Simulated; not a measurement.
## PbS: the effect of functional

Crystal: PbS.

```xyz
2
Lattice="2.0841 1.2033 3.4053 -2.0841 1.2033 3.4053 0.0000 -2.4065 3.4053" Properties=species:S:1:pos:R:3 pbc="T T T"
Pb    0.0000    0.0000   10.0173
S     0.0000    0.0000    4.8529
```

The cell is a database's computed one.

The cell isn't the ideal one: volume scaled by 0.96.

Alike in all runs:

```yaml
Program: an electronic-structure code
Task: single point
Potentials_or_basis: all-electron LAPW, scalar-relativistic
Cutoff: 184 eV (chosen from the basis error)
Basis_error_allowed: 0.001 eV/atom
k_mesh: 8 × 8 × 8
Occupations: fermi-dirac, width 0.05 eV
Spin: no spin polarisation
```

Task: One run gave: gap on the mesh 0.21 eV; pressure 0.2 GPa; largest force 0.03 eV/Å. Which functional did it use?
A. LDA
B. r2SCAN
C. PBEsol

Result: C.

| functional | gap on the mesh (eV) | pressure (GPa) | largest force (eV/Å) |
| --- | --- | --- | --- |
| LDA | 0.19 | -1.5 | 0.02 |
| PBEsol | 0.21 | 0.2 | 0.03 |
| r2SCAN | 0.55 | 2.6 | 0.03 |

Caveats: spin-orbit coupling is left out, which as a rule narrows the gap of such compounds by several tenths of an eV.

A k mesh can miss the band edges.

Wall-clock times with 2 atoms in the input: LDA single point, 14 s; PBEsol single point, 15 s; r2SCAN single point, 19 s. They ran on one thread of Intel Xeon Platinum 8488C (Sapphire Rapids). This isn't a like-for-like benchmark. The hosts were shared with other jobs. The program was a development build.
